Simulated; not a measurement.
# SrSi under changes of volume

One of the cells (27.636 Å³/atom); the others are scaled copies at fixed shape and fractional positions:

```
Sr Si
1.0
     2.41500   -5.66500    0.00000
     2.41500    5.66500    0.00000
     0.00000    0.00000    4.04000
Sr Si
2 2
Direct
  0.36000 0.64000 0.25000
  0.64000 0.36000 0.75000
  0.06600 0.93400 0.25000
  0.93400 0.06600 0.75000
```

* Program: an electronic-structure code
* Functional: PBE
* Potentials or basis: built-in PAW
* Cutoff: 420 eV (not typed: the program's choice for these potentials)
* k mesh: 6 × 6 × 7
* Occupations: fermi-dirac, width 0.05 eV
* Spin: no spin polarisation

```csv
volume (Å³/atom),energy over the lowest point (meV/atom),pressure (GPa),largest force (eV/Å)
25.977,16.18,3.3,0.161
26.530,6.98,2.1,0.196
27.083,1.71,1.0,0.228
27.636,0.00,0.0,0.256
28.188,?,?,?
28.741,5.82,-1.6,0.307
29.294,12.74,-2.4,0.329
```

**Question.** What does the run at 28.188 Å³/atom give?

**Answer.** Energy over the lowest point 1.48 meV/atom; pressure -0.9 GPa; largest force 0.283 eV/Å.

Worked out: A Birch-Murnaghan fit of order 3 (a polynomial in V^(-2/3)) to the other rows has its minimum at 27.65 Å³/atom with B0 = V·E''(V) = 46 GPa and B' = 4.3 at fixed shape and positions, which overstates the stiffness. It gives 1.47 meV/atom at 28.188 Å³/atom, against the run's 1.48, and -dE/dV = -0.9 GPa, against -0.9.

Energies are extrapolated to zero smearing.

Cost: 7 timed runs behind this (PBE single point; inputs of 4 atoms) took 2.7 to 3.7 s of wall time each (median 3.3 s), on 2 threads of Arm Neoverse V2. Launch command: `dft run input.yaml --threads 2 --pin off --max-ram 5120MiB --backend cpu --events-out ev --progress --plain --runs-dir out`. The hosts were shared with other jobs. The program was a development build.
